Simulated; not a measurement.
What moves the pressure of Bi?

```xyz
2
Lattice="2.2730 1.3123 3.9540 -2.2730 1.3123 3.9540 0.0000 -2.6246 3.9540" Properties=species:S:1:pos:R:3 pbc="T T T"
Bi    0.0000    0.0000    2.7744
Bi    0.0000    0.0000    9.0876
```

Atoms are numbered in the order listed.

The cell is a measured one (Crystallography Open Database entry 9009658); the temperature and pressure of the measurement aren't taken into account, and nothing was relaxed.

Theory: DFT, PBE, all-electron LAPW, scalar-relativistic.

The runs use a Γ-centred 11×11×11 k mesh, Fermi–Dirac smearing of 0.03 eV, basis error target 0.25 meV/atom, no spin polarisation.

Spin–orbit coupling is off unless a change turns it on.

In this reference run the pressure is 1.8 GPa (positive in compression). Each change below is made alone, on the same k mesh, with fractional coordinates held unless an atom is moved; x, y and z are the Cartesian axes.

Problem. Order the changes by the shift of the pressure, most negative first.
A. volume scaled by 1.01
B. z strained by +4 % at fixed volume
C. functional pbesol
D. no relativity
E. functional r2scan
F. functional lda

Solution. F (-3.6 GPa), C (-2.4 GPa), E (-0.9 GPa), A (-0.5 GPa), B (+0.3 GPa), D (+2.2 GPa).

Cost: 7 timed runs behind this (inputs of 2 atoms) took 51 s to 2.1 min of wall time each (median 1.7 min), on one thread of Intel Xeon Platinum 8375C (Ice Lake), where recorded. Some hosts were shared, so the times are rough. The program was a development build.
